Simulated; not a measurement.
**FeSi₂: strain and displacement**

```xyz
3
Lattice="2.6840 0.0000 0.0000 0.0000 2.6840 0.0000 0.0000 0.0000 5.1280" Properties=species:S:1:pos:R:3 pbc="T T T"
Fe    0.0000    0.0000    0.0000
Si    1.3420    1.3420    1.3846
Si    1.3420    1.3420    3.7434
```

Atoms are numbered in the order listed.

The cell is COD entry 9016134, as deposited and not checked against the literature; nothing was relaxed. It differs from other determinations.

All numbers below come from an electronic-structure code, DFT, PBEsol, all-electron PAW with datasets made for the crystal, scalar-relativistic.

The runs use a Γ-centred 14×14×7 k mesh, Fermi–Dirac smearing of 0.08 eV, cutoff 320 eV (chosen by the program for this cell), spin-polarised from start moments Fe1 3 μB (the moments died away, and the run ended non-magnetic).

The unchanged cell is at -1.54 GPa.

In a metal, stresses and small energies carry noise from the k mesh.

x, y and z are the Cartesian axes of the cell as listed; fractional coordinates follow a strain, and an engineering shear is twice the off-diagonal strain component.

Problem. With this change (equal xy, yz and zx engineering shear strains of -2 %), what becomes of the energy and stress and forces?

Solution. Energy change +7 meV/atom; stress change (xx, yy, zz, yz, xz, xy) 0.22, 0.22, 0.30, 3.45, 3.45, 2.74 GPa, compression positive; change of the force on Si3 (-0.122, -0.122, -0.024) eV/Å.

Problem. With this change (equal xy, yz and zx engineering shear strains of +1 %), what becomes of the energy and stress and forces?

Solution. Energy change +2 meV/atom; stress change (xx, yy, zz, yz, xz, xy) 0.05, 0.05, 0.07, -1.57, -1.57, -1.22 GPa, compression positive; change of the force on Si2 (-0.048, -0.048, 0.006) eV/Å.

With equal xy, yz and zx engineering shear strains of +3 %: energy change +14 meV/atom; stress change (xx, yy, zz, yz, xz, xy) 0.46, 0.46, 0.65, -4.37, -4.37, -3.31 GPa, compression positive; change of the force on Si2 (-0.124, -0.124, 0.051) eV/Å.

Problem. With this change (equal xy, yz and zx engineering shear strains of -3 %), what becomes of the energy and stress and forces?

Solution. Energy change +17 meV/atom; stress change (xx, yy, zz, yz, xz, xy) 0.50, 0.50, 0.68, 5.32, 5.32, 4.24 GPa, compression positive; change of the force on Si3 (-0.196, -0.196, -0.055) eV/Å.

With equal xy, yz and zx engineering shear strains of -1 %: energy change +2 meV/atom; stress change (xx, yy, zz, yz, xz, xy) 0.05, 0.05, 0.07, 1.67, 1.67, 1.32 GPa, compression positive; change of the force on Si2 (0.056, 0.056, 0.006) eV/Å.

With equal xy, yz and zx engineering shear strains of +2 %: energy change +7 meV/atom; stress change (xx, yy, zz, yz, xz, xy) 0.20, 0.20, 0.29, -3.03, -3.03, -2.32 GPa, compression positive; change of the force on Si2 (-0.090, -0.090, 0.023) eV/Å.

Time and hardware: 7 timed runs behind this (inputs of 3 atoms) needed 53 s to 3.2 min of wall time each (median 2.2 min), on one thread of Arm Neoverse V2. Launch command: `dft run input.yaml --threads 1 --pin off --max-ram 6144MiB --backend cpu --events-out ev --progress --plain --runs-dir out`. The hosts were shared, and the program was a development build.
